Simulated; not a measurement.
Method: DFT PBE, scalar-relativistic, plane waves, PAW. All cells share a 420 eV cutoff and Γ-centred k meshes spaced at most 0.3 Å⁻¹ (0.19 for metals, 2π included).

All energies are static (0 K, no zero-point motion). Only the structures computed here compete, so a lower one can exist. The k mesh leaves about 4 meV/atom of noise in metals. Weakly bound directions are ill-defined at this level, which has no dispersion term (BeP2 I4_1/amd). No run is spin-polarised.

Question: Which of these relaxed structures of BeP2 is the lowest in energy?
A.

```cif
data_structure
_symmetry_space_group_name_H-M 'P4/nmm:1'
_symmetry_Int_Tables_number 129
_cell_length_a 3.5335
_cell_length_b 3.5335
_cell_length_c 7.3840
_cell_angle_alpha 90.000
_cell_angle_beta 90.000
_cell_angle_gamma 90.000
_cell_volume 92.20
loop_
_atom_site_label
_atom_site_type_symbol
_atom_site_symmetry_multiplicity
_atom_site_Wyckoff_symbol
_atom_site_fract_x
_atom_site_fract_y
_atom_site_fract_z
_atom_site_occupancy
Be1 Be 2 c 0.00000 0.50000 0.81698 1
P1 P 2 a 0.00000 0.00000 0.00000 1
P2 P 2 c 0.00000 0.50000 0.53201 1
```

B.

```cif
data_structure
_symmetry_space_group_name_H-M 'C2/c'
_symmetry_Int_Tables_number 15
_cell_length_a 10.0662
_cell_length_b 10.0660
_cell_length_c 7.9393
_cell_angle_alpha 90.000
_cell_angle_beta 108.434
_cell_angle_gamma 90.000
_cell_volume 763.19
loop_
_atom_site_label
_atom_site_type_symbol
_atom_site_symmetry_multiplicity
_atom_site_Wyckoff_symbol
_atom_site_fract_x
_atom_site_fract_y
_atom_site_fract_z
_atom_site_occupancy
Be1 Be 8 f 0.17032 0.93939 0.92671 1
Be2 Be 8 f 0.41656 0.18645 0.92347 1
P1 P 4 e 0.50000 0.44307 0.25000 1
P2 P 8 f 0.75458 0.18775 0.24708 1
P3 P 4 e 0.50000 0.93221 0.25000 1
P4 P 8 f 0.58061 0.31206 0.07861 1
P5 P 8 f 0.33378 0.06393 0.08305 1
```

C.

```cif
data_structure
_symmetry_space_group_name_H-M 'I4_1/amd:1'
_symmetry_Int_Tables_number 141
_cell_length_a 3.0388
_cell_length_b 3.0388
_cell_length_c 22.8399
_cell_angle_alpha 90.000
_cell_angle_beta 90.000
_cell_angle_gamma 90.000
_cell_volume 210.91
loop_
_atom_site_label
_atom_site_type_symbol
_atom_site_symmetry_multiplicity
_atom_site_Wyckoff_symbol
_atom_site_fract_x
_atom_site_fract_y
_atom_site_fract_z
_atom_site_occupancy
Be1 Be 4 a 0.00000 0.00000 0.00000 1
P1 P 8 e 0.00000 0.00000 0.45287 1
```

Answer: B. The C2/c (No. 15) one; the nearest of the others lies 428 meV/atom higher.

Cost: 5 of the runs behind this (PBE cell relaxation; inputs of 2 to 24 atoms) took 17 s to 3.3 min of wall time each (median 2.1 min), on one thread of AMD EPYC 7R13 (Zen 3) or Arm Neoverse V2 (where recorded). Launch command of the longest: `dft run input.yaml --threads 1 --pin off --max-ram 2560MiB --backend cpu --events-out ev --progress --plain --runs-dir out`. Some hosts were shared, so the times are rough. The program was a development build.
